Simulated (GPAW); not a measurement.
# Y (P6_3/mmc) in GPAW: a series of runs

The runs below take Y through relaxation of cell and atoms, with PBE, PBE+D3.

Program: GPAW 26.7.0. These are calculated values, not measurements. Logs are shortened: lines on timing, memory, paths and dates and some standing lists are left out, and cuts for length are marked. The log counts tension as positive stress, the text compression.

### Step 1. The structure

The structure is hexagonal, space group P6_3/mmc (No. 194). The conventional cell has a = 3.647 Å, b = 3.647 Å, c = 5.731 Å, α = 90.00°, β = 90.00°, γ = 120.00°. Y (site symmetry -6m2) is surrounded by 12 Y at 3.56 to 3.65 Å.

### Step 2. Relaxation of cell and atoms, PBE, target pressure 2 GPa, at which the enthalpy is minimised

The input, run.py:

```python
from ase.filters import FrechetCellFilter
from ase.io import read, write
from ase.optimize import BFGS
from ase.units import GPa
from gpaw import GPAW, PW

atoms = read('Y.cif')

calc = GPAW(mode=PW(600),
            xc='PBE',
            kpts={'size': (6, 6, 4), 'gamma': True},
            occupations={'name': 'fermi-dirac', 'width': 0.05},
            nbands=23,
            convergence={'density': 1e-06, 'energy': 1e-06, 'eigenstates': 1e-10},
            maxiter=150,
            txt='gpaw.txt')
atoms.calc = calc
opt = BFGS(FrechetCellFilter(atoms, scalar_pressure=2 * GPa), trajectory='relax.traj', logfile='-')
done = opt.run(fmax=0.01, steps=100)
calc.write('gs.gpw')
write('result.traj', atoms)
print('Converged:', done)
print('Cell:', atoms.cell.cellpar().round(4))
print('Volume:', round(atoms.get_volume(), 4))
print(atoms.get_scaled_positions().round(5))
```

The input, Y.cif:

```cif
data_Y
_cell_length_a 3.64740000
_cell_length_b 3.64740000
_cell_length_c 5.73060000
_cell_angle_alpha 90.00000000
_cell_angle_beta 90.00000000
_cell_angle_gamma 120.00000000
_space_group_name_H-M_alt 'P1'
_space_group_name_Hall 'P 1'
_space_group_IT_number 1
loop_
_space_group_symop_operation_xyz
'x,y,z'
loop_
_atom_site_label
_atom_site_type_symbol
_atom_site_symmetry_multiplicity
_atom_site_Wyckoff_symbol
_atom_site_fract_x
_atom_site_fract_y
_atom_site_fract_z
_atom_site_occupancy
Y1 Y 1 a 0.6666666667 0.3333333333 0.7500000000 1
Y2 Y 1 a 0.3333333333 0.6666666667 0.2500000000 1
```

Potentials or basis: GPAW PAW data sets (gpaw-data 1.2.1), pw.

Launch:

```console
> OMP_NUM_THREADS=1 python run.py
```

gpaw.txt:

```text
__  _  _
 | _ |_)|_||  |
 |__||  | ||/\| - 26.7.0

Input parameters:
  mode=PW(ecut=600.0),
  convergence={'density': 1e-06, 'energy': 1e-06, 'eigenstates': 1e-10},
  kpts=MonkhorstPack(size=(6, 6, 4), gamma=True),
  maxiter=150,
  nbands=23,
  occupations=Occupations(name='fermi-dirac', width=0.05),
  xc=XC(name='PBE')

Diagonalizing LCAO Hamiltonian
Converting LCAO to pw mode

           Y

        Y

Atoms  # Å, Bohr magnetons
|   | symbol |         x |        y |        z |    initial magnetic moments |
|---|--------|-----------|----------|----------|-----------------------------|
| 0 |      Y |  1.823700 | 1.052914 | 4.297950 | ( 0.0000,  0.0000,  0.0000) |
| 1 |      Y | -0.000000 | 2.105827 | 1.432650 | ( 0.0000,  0.0000,  0.0000) |

Unit cell  # Å
| periodic |         x |        y |        z |  lengths |     angles |
|----------|-----------|----------|----------|----------|------------|
|      yes |  3.647400 | 0.000000 | 0.000000 | 3.647400 |  90.000000 |
|      yes | -1.823700 | 3.158741 | 0.000000 | 3.647400 |  90.000000 |
|      yes |  0.000000 | 0.000000 | 5.730600 | 5.730600 | 120.000000 |

Number of symmetries: 12
Symmetry operations  # r_c * U_cc + t_c -> r_c
|    | kind |            matrix            |
|----|------|------------------------------|
|  0 |  σ   |  1, 1, 0,  0,-1, 0,  0, 0, 1 |
|  1 |  S6  |  1, 1, 0, -1, 0, 0,  0, 0,-1 |
|  2 |  E   |  1, 0, 0,  0, 1, 0,  0, 0, 1 |
|  3 |  C2  |  1, 0, 0, -1,-1, 0,  0, 0,-1 |
|  4 |  C2  |  0, 1, 0,  1, 0, 0,  0, 0,-1 |
|  5 |  C3  |  0, 1, 0, -1,-1, 0,  0, 0, 1 |
|  6 |  S6  |  0,-1, 0,  1, 1, 0,  0, 0,-1 |
|  7 |  σ   |  0,-1, 0, -1, 0, 0,  0, 0, 1 |
|  8 |  σ   | -1, 0, 0,  1, 1, 0,  0, 0, 1 |
|  9 |  i   | -1, 0, 0,  0,-1, 0,  0, 0,-1 |
| 10 |  C3  | -1,-1, 0,  1, 0, 0,  0, 0, 1 |
| 11 |  C2  | -1,-1, 0,  0, 1, 0,  0, 0,-1 |

BZ-sampling:
  Number of BZ points: 144
  Number of IBZ points: 24

  Monkhorst-Pack size: [6, 6, 4]
  Monkhorst-Pack shift: [0.08333333333333333, 0.08333333333333333, 0.125]

K-points  # in reciprocal-cell coordinates
|     |                                coordinates |     weight |
|-----|--------------------------------------------|------------|
|   0 | (  0.00000000,   0.00000000,   0.00000000) | 0.00694444 |
|   1 | (  0.00000000,   0.00000000,   0.25000000) | 0.01388889 |
|   2 | (  0.00000000,   0.00000000,   0.50000000) | 0.00694444 |
|   3 | (  0.16666667,   0.00000000,  -0.25000000) | 0.04166667 |
|   4 | (  0.16666667,   0.00000000,   0.00000000) | 0.04166667 |
|   5 | (  0.16666667,   0.00000000,   0.25000000) | 0.04166667 |
|   6 | (  0.16666667,   0.00000000,   0.50000000) | 0.04166667 |
|   7 | (  0.33333333,  -0.16666667,   0.00000000) | 0.04166667 |
|   8 | (  0.33333333,  -0.16666667,   0.25000000) | 0.08333333 |
|   9 | (  0.33333333,  -0.16666667,   0.50000000) | 0.04166667 |
| ... |                                            |            |
|  23 | (  0.50000000,   0.50000000,   0.50000000) | 0.02083333 |

Plane wave coefficients: 2237
Cutoff: 600.0 eV

Spin-components: 1 (collinear spins)
Bands:           23
Projectors:      12
Spin-degeneracy: 2
Datatype:        complex128

Parallelization:
  kpt:    1
  domain: 1
  band:   1

Density:
  Valence electrons: 22.0
  Components: 1
  Grid points: [21 21 35]
  Charge: 0.0  # |e|

Potential:
  Grid points: [21 21 35]

species:
  Y:
    name:    Yttrium
    Z:       39.0
    valence: 11
    core:    28
    charge:  0.0  # [|e|]
    compensation charges:
      type: gauss
      rc: 0.40  # [Å]
      lmax: 2
    cutoffs:
      filter: 2.39  # [Å]
      core: 1.70  # [Å]
    projectors
    | kind |    occ | energy [eV] | rcut [Å] |
    |------|--------|-------------|----------|
    |   4s |  2.000 |     -47.973 |    1.328 |
    |   5s |  2.000 |      -4.101 |    1.328 |
    |   4p |  6.000 |     -27.921 |    1.318 |
    |   5p |  0.000 |      -1.441 |    1.318 |
    |   4d |  1.000 |      -2.517 |    1.286 |
    |    d |        |      24.695 |    1.286 |

    Using partial waves for Y as LCAO basis

Reference energy: -184182.767865  # eV

eigensolver:
  PPCG
  Converge bands: occupied
  niter=2

density mixing:
  MSR1-Mixer
  Pratt-step length: 0.05
  Maximum mixing coefficient: 0.75
  Old densities: 10
  SVD Regularization: 0.005
  Good broyden scale: 1.0
  Trust region scale: 1.0
  Backstep threshold: 4.0
  History deletion threshold: 6.0
  Fourier metric: weight=20.0, sigma=0.015

occupation numbers:
  Fermi-Dirac:
    width: 0.0500  # eV

poisson solver:
  ecut: 4800.0  # eV

xc functional:
  name: PBE with 2 nearest neighbor stencil

convergence criteria:
- Maximum integral of absolute [dens]ity change: 1e-06 electrons / valence electron
- Maximum [total energy] change in last 3 cyles: 1e-06 eV / valence electron
- Maximum integral of absolute [eigenst]ate change: 1e-10 eV^2 / valence electron
maximum number of iterations: 150

SCF iterations
|iter     | |      energy | eigst |  dens |
|---------|-|-------------|-------|-------|
|iter:   1| |   -9.552486 | -0.32 |       |
|iter:   2| |   -9.528974 | -2.74 | -1.40 |
|iter:   3| |   -9.412296 | -1.81 | -1.43 |
|iter:   4| |   -9.417172 | -3.11 | -1.98 |
|iter:   5| |   -9.418661 | -4.25 | -2.33 |
|iter:   6| |   -9.418678 | -5.68 | -3.49 |
|iter:   7| |   -9.418669c| -6.20 | -3.52 |
|iter:   8| |   -9.418672c| -7.47 | -4.06 |
|iter:   9| |   -9.418672c| -8.95 | -4.93 |
|iter:  10| |   -9.418672c|-10.74c| -5.84 |
|iter:  11| |   -9.418672c|-11.23c| -6.34c|

Converged in 11 steps
Energy contributions relative to reference atoms: (reference = -184182.767865)

Energy contributions:
  Kinetic:           1.089060
  Coulomb:           0.049756
  Zero:             -0.325796
  External:          0.000000
  Xc:              -10.216255
  Entropy:          -0.030873
  Spinorbit:         0.000000
  ----------------------------
  Free energy:      -9.434108
  Extrapolated:     -9.418672

dipole moment: (0.000000, 0.000001, 0.000001)  # |e|*Ang

Fermi level: 6.426
Eigenvalues  # (at kpt = [0.000, 0.000, 0.000])
| band index |      eig [eV] | occ [0-2] |
|------------|---------------|-----------|
|          0 |       -36.304 |     2.000 |
|        ... |               |           |
|          2 |       -16.592 |     2.000 |
|          3 |       -16.135 |     2.000 |
|          4 |       -16.135 |     2.000 |
|          5 |       -16.048 |     2.000 |
|          6 |       -16.048 |     2.000 |
|          7 |       -16.011 |     2.000 |
[... 8 lines left out ...]
|         16 |         9.173 |     0.000 |
|         17 |         9.173 |     0.000 |
|        ... |               |           |
|         22 |        16.935 |     0.000 |

No gap
No difference between direct/indirect transitions

Stress tensor  # eV/Ang^3
|         x |         y |        z |
|-----------|-----------|----------|
| -0.001112 |  0.000000 | 0.000000 |
|  0.000000 | -0.001112 | 0.000000 |
|  0.000000 |  0.000000 | 0.004980 |

Forces  # eV/Ang
|       x |        y |        z |
|---------|----------|----------|
| 0.00000 |  0.00000 |  0.00000 |  # Y    0
| 0.00000 | -0.00000 | -0.00000 |  # Y    1

Interpolating wave functions to new cell

           Y

        Y

Atoms  # Å, Bohr magnetons
|   | symbol |         x |        y |        z |    initial magnetic moments |
|---|--------|-----------|----------|----------|-----------------------------|
| 0 |      Y |  1.818817 | 1.050094 | 4.280289 | ( 0.0000,  0.0000,  0.0000) |
| 1 |      Y | -0.000000 | 2.100189 | 1.426763 | ( 0.0000,  0.0000,  0.0000) |

Unit cell  # Å
| periodic |         x |         y |         z |  lengths |     angles |
|----------|-----------|-----------|-----------|----------|------------|
|      yes |  3.637633 | -0.000000 |  0.000000 | 3.637633 |  90.000000 |
|      yes | -1.818817 |  3.150283 | -0.000000 | 3.637633 |  90.000000 |
|      yes | -0.000000 | -0.000000 |  5.707052 | 5.707052 | 120.000000 |

Number of symmetries: 12
Symmetry operations  # r_c * U_cc + t_c -> r_c
|    | kind |            matrix            |
|----|------|------------------------------|
|  0 |  σ   |  1, 1, 0,  0,-1, 0,  0, 0, 1 |
|  1 |  S6  |  1, 1, 0, -1, 0, 0,  0, 0,-1 |
|  2 |  E   |  1, 0, 0,  0, 1, 0,  0, 0, 1 |
|  3 |  C2  |  1, 0, 0, -1,-1, 0,  0, 0,-1 |
|  4 |  C2  |  0, 1, 0,  1, 0, 0,  0, 0,-1 |
|  5 |  C3  |  0, 1, 0, -1,-1, 0,  0, 0, 1 |
|  6 |  S6  |  0,-1, 0,  1, 1, 0,  0, 0,-1 |
|  7 |  σ   |  0,-1, 0, -1, 0, 0,  0, 0, 1 |
|  8 |  σ   | -1, 0, 0,  1, 1, 0,  0, 0, 1 |
|  9 |  i   | -1, 0, 0,  0,-1, 0,  0, 0,-1 |
| 10 |  C3  | -1,-1, 0,  1, 0, 0,  0, 0, 1 |
| 11 |  C2  | -1,-1, 0,  0, 1, 0,  0, 0,-1 |

BZ-sampling:
  Number of BZ points: 144
  Number of IBZ points: 24

  Monkhorst-Pack size: [6, 6, 4]
  Monkhorst-Pack shift: [0.08333333333333333, 0.08333333333333333, 0.125]

K-points  # in reciprocal-cell coordinates
|     |                                coordinates |     weight |
|-----|--------------------------------------------|------------|
|   0 | (  0.00000000,   0.00000000,   0.00000000) | 0.00694444 |
|   1 | (  0.00000000,   0.00000000,   0.25000000) | 0.01388889 |
|   2 | (  0.00000000,   0.00000000,   0.50000000) | 0.00694444 |
|   3 | (  0.16666667,   0.00000000,  -0.25000000) | 0.04166667 |
|   4 | (  0.16666667,   0.00000000,   0.00000000) | 0.04166667 |
|   5 | (  0.16666667,   0.00000000,   0.25000000) | 0.04166667 |
|   6 | (  0.16666667,   0.00000000,   0.50000000) | 0.04166667 |
|   7 | (  0.33333333,  -0.16666667,   0.00000000) | 0.04166667 |
|   8 | (  0.33333333,  -0.16666667,   0.25000000) | 0.08333333 |
|   9 | (  0.33333333,  -0.16666667,   0.50000000) | 0.04166667 |
| ... |                                            |            |
|  23 | (  0.50000000,   0.50000000,   0.50000000) | 0.02083333 |

Plane wave coefficients: 2219
Cutoff: 600.0 eV

Spin-components: 1 (collinear spins)
Bands:           23
Projectors:      12
Spin-degeneracy: 2
Datatype:        complex128

Parallelization:
  kpt:    1
  domain: 1
  band:   1

Density:
  Valence electrons: 22.0
  Components: 1
  Grid points: [21 21 35]
  Charge: 0.0  # |e|

Potential:
  Grid points: [21 21 35]

species:
  Y:
    name:    Yttrium
    Z:       39.0
    valence: 11
    core:    28
    charge:  0.0  # [|e|]
    compensation charges:
      type: gauss
      rc: 0.40  # [Å]
      lmax: 2
    cutoffs:
      filter: 2.39  # [Å]
      core: 1.70  # [Å]
    projectors
    | kind |    occ | energy [eV] | rcut [Å] |
    |------|--------|-------------|----------|
    |   4s |  2.000 |     -47.973 |    1.328 |
    |   5s |  2.000 |      -4.101 |    1.328 |
    |   4p |  6.000 |     -27.921 |    1.318 |
    |   5p |  0.000 |      -1.441 |    1.318 |
    |   4d |  1.000 |      -2.517 |    1.286 |
    |    d |        |      24.695 |    1.286 |

    Using partial waves for Y as LCAO basis
[... 1103 lines left out ...]
convergence criteria:
- Maximum integral of absolute [dens]ity change: 1e-06 electrons / valence electron
- Maximum [total energy] change in last 3 cyles: 1e-06 eV / valence electron
- Maximum integral of absolute [eigenst]ate change: 1e-10 eV^2 / valence electron
maximum number of iterations: 150

SCF iterations
|iter     | |      energy | eigst |  dens |
|---------|-|-------------|-------|-------|
|iter:   1| |   -9.403231 | -3.67 |       |
|iter:   2| |   -9.403223 | -6.26 | -3.25 |
|iter:   3| |   -9.403162 | -5.43 | -3.29 |
|iter:   4| |   -9.403163 | -7.52 | -4.03 |
|iter:   5| |   -9.403163c| -7.94 | -4.36 |
|iter:   6| |   -9.403163c| -9.03 | -5.01 |
|iter:   7| |   -9.403163c| -9.53 | -5.16 |
|iter:   8| |   -9.403163c|-10.22c| -5.92 |
|iter:   9| |   -9.403163c|-10.91c| -6.48c|

Converged in 9 steps
Energy contributions relative to reference atoms: (reference = -184182.767865)

Energy contributions:
  Kinetic:           4.116598
  Coulomb:          -2.097976
  Zero:             -0.329444
  External:          0.000000
  Xc:              -11.077142
  Entropy:          -0.030398
  Spinorbit:         0.000000
  ----------------------------
  Free energy:      -9.418362
  Extrapolated:     -9.403163

dipole moment: (0.000000, 0.000001, 0.000001)  # |e|*Ang

Fermi level: 6.829
Eigenvalues  # (at kpt = [0.000, 0.000, 0.000])
| band index |      eig [eV] | occ [0-2] |
|------------|---------------|-----------|
|          0 |       -35.782 |     2.000 |
|        ... |               |           |
|          2 |       -16.144 |     2.000 |
|          3 |       -15.603 |     2.000 |
|          4 |       -15.603 |     2.000 |
|          5 |       -15.495 |     2.000 |
|          6 |       -15.495 |     2.000 |
|          7 |       -15.443 |     2.000 |
[... 8 lines left out ...]
|         16 |         9.598 |     0.000 |
|         17 |         9.598 |     0.000 |
|        ... |               |           |
|         22 |        17.653 |     0.000 |

No gap
No difference between direct/indirect transitions

Stress tensor  # eV/Ang^3
|         x |         y |         z |
|-----------|-----------|-----------|
| -0.012433 | -0.000000 |  0.000000 |
| -0.000000 | -0.012433 |  0.000000 |
|  0.000000 |  0.000000 | -0.012448 |

Forces  # eV/Ang
|        x |        y |        z |
|----------|----------|----------|
|  0.00000 |  0.00000 | -0.00000 |  # Y    0
| -0.00000 | -0.00000 |  0.00000 |  # Y    1

# Writing to gs.gpw (mode='')
```

Run time: 3.8 min. Hardware: 1 thread of Arm Neoverse N1, shared host; peak memory 0.23 GiB.

Results:

```yaml
Free_energy: -9.4184 eV
Relaxed_volume: 31.46 Å³/atom
Relaxed_cell: a = 3.608 Å, b = 3.608 Å, c = 5.583 Å, α = 90.00°, β = 90.00°, γ = 120.00°
Space_group_after_relaxing_to_0.05_Å: P6_3/mmc (No. 194)
Energy_change_on_relaxing_the_enthalpy_is_what_falls: +7.8 meV/atom
Ionic_steps: 7
Pressure_after_relaxing: 2.0 GPa
Band_gap_on_the_k_mesh: none (metal or under the smearing width)
```

Step by step:
| step | energy change (eV) | largest force (eV/Å) | pressure (GPa) | volume (Å³) |
| --- | --- | --- | --- | --- |
| 1 | 0.0000 | 0.0000 | -0.15 | 66.02 |
| 2 | 0.0000 | 0.0000 | 0.25 | 65.40 |
| 3 | 0.0183 | 0.0000 | 2.09 | 62.80 |
| 4 | 0.0174 | 0.0000 | 2.05 | 62.85 |
| 5 | 0.0149 | 0.0000 | 1.94 | 63.00 |
| 6 | 0.0150 | 0.0000 | 1.96 | 62.98 |
| 7 | 0.0155 | 0.0000 | 1.99 | 62.93 |

Final structure:
```
CELL_PARAMETERS angstrom
3.60764 0.00000 0.00000
-1.80382 3.12431 0.00000
0.00000 0.00000 5.58317
ATOMIC_POSITIONS crystal
Y 0.66667 0.33333 0.75000
Y 0.33333 0.66667 0.25000
```

Caveat: the real-space grid changes only in steps as the cell moves.

### Step 3. Relaxation of cell and atoms, PBE+D3

The input, run.py:

```python
from ase.calculators.mixing import SumCalculator
from ase.filters import FrechetCellFilter
from ase.io import read, write
from ase.optimize import BFGS
from dftd3.ase import DFTD3
from gpaw import GPAW, PW

atoms = read('Y.cif')

calc = GPAW(mode=PW(600),
            xc='PBE',
            kpts={'size': (6, 6, 4), 'gamma': True},
            occupations={'name': 'fermi-dirac', 'width': 0.05},
            nbands=23,
            convergence={'density': 1e-05, 'energy': 1e-05},
            maxiter=150,
            txt='gpaw.txt')
atoms.calc = SumCalculator([calc, DFTD3(method='pbe', damping='d3zero')])
opt = BFGS(FrechetCellFilter(atoms), trajectory='relax.traj', logfile='-')
done = opt.run(fmax=0.02, steps=60)
calc.write('gs.gpw')
write('result.traj', atoms)
print('Converged:', done)
print('Cell:', atoms.cell.cellpar().round(4))
print('Volume:', round(atoms.get_volume(), 4))
print(atoms.get_scaled_positions().round(5))
```

The input, Y.cif:

```cif
data_Y
_cell_length_a 3.64740000
_cell_length_b 3.64740000
_cell_length_c 5.73060000
_cell_angle_alpha 90.00000000
_cell_angle_beta 90.00000000
_cell_angle_gamma 120.00000000
_space_group_name_H-M_alt 'P6_3/mmc'
_space_group_name_Hall '-P 6c 2c'
_space_group_IT_number 194
loop_
_space_group_symop_operation_xyz
'x,y,z'
'-x,-y,-z'
'x-y,x,z+1/2'
'-x+y,-x,-z+1/2'
'-y,x-y,z'
'y,-x+y,-z'
'-x,-y,z+1/2'
'x,y,-z+1/2'
'-x+y,-x,z'
'x-y,x,-z'
'y,-x+y,z+1/2'
'-y,x-y,-z+1/2'
'-y,-x,-z+1/2'
'y,x,z+1/2'
'-x,-x+y,-z'
'x,x-y,z'
'-x+y,y,-z+1/2'
'x-y,-y,z+1/2'
'y,x,-z'
'-y,-x,z'
'x,x-y,-z+1/2'
'-x,-x+y,z+1/2'
'x-y,-y,-z'
'-x+y,y,z'
loop_
_atom_site_label
_atom_site_type_symbol
_atom_site_symmetry_multiplicity
_atom_site_Wyckoff_symbol
_atom_site_fract_x
_atom_site_fract_y
_atom_site_fract_z
_atom_site_occupancy
Y1 Y 2 c 0.6666666667 0.3333333333 0.7500000000 1
```

Potentials or basis: GPAW PAW data sets (gpaw-data 1.2.1), pw.

Launch:

```console
> OMP_NUM_THREADS=1 python run.py
```

Run time: 2.7 min. Hardware: 1 thread of Arm Neoverse N1, shared host; peak memory 0.23 GiB.

The run converged. Its results:

- Free energy: -9.9618 eV
- Relaxed volume: 31.68 Å³/atom
- Relaxed cell: a = 3.618 Å, b = 3.618 Å, c = 5.588 Å, α = 90.00°, β = 90.00°, γ = 120.00°
- Space group after relaxing (to 0.05 Å): P6_3/mmc (No. 194)
- Energy gained by relaxing: 8.7 meV/atom
- Ionic steps: 6
- Pressure after relaxing: 0.0 GPa
- Band gap on the k mesh: none (metal or under the smearing width)
- Dispersion energy per atom: -0.269 eV

The path:
```
step  energy change (eV)  largest force (eV/Å)  pressure (GPa)  volume (Å³)
   1              0.0000                0.0000           -1.68        66.02
   2             -0.0050                0.0001           -1.40        65.54
   3             -0.0163                0.0000            0.11        63.12
   4             -0.0165                0.0001            0.07        63.19
   5             -0.0172                0.0000           -0.06        63.38
   6             -0.0175                0.0000           -0.04        63.36
```

Final structure:
```
Y
1.0
     3.61840    0.00000    0.00000
    -1.80920    3.13362    0.00000
     0.00000    0.00000    5.58818
Y
2
Direct
  0.66667 0.33333 0.75000
  0.33333 0.66667 0.25000
```

Levels at points of the mesh, in eV from the Fermi level:
```tsv
k point	band 9	band 10	band 11	band 12	band 13	band 14
(0.00, 0.00, 0.00)	-4.74	-1.91	1.05	1.72	1.72	2.18
(0.00, 0.00, 0.50)	-3.24	-3.24	0.99	0.99	1.61	1.61
(0.50, 0.50, 0.00)	-1.72	-1.28	-0.88	-0.14	1.39	1.48
(0.50, 0.50, 0.50)	-1.72	-1.72	0.05	0.05	1.43	1.43
```

Caveat: the real-space grid changes only in steps as the cell moves; pairwise dispersion overbinds metals, which lowers pressure and volume.
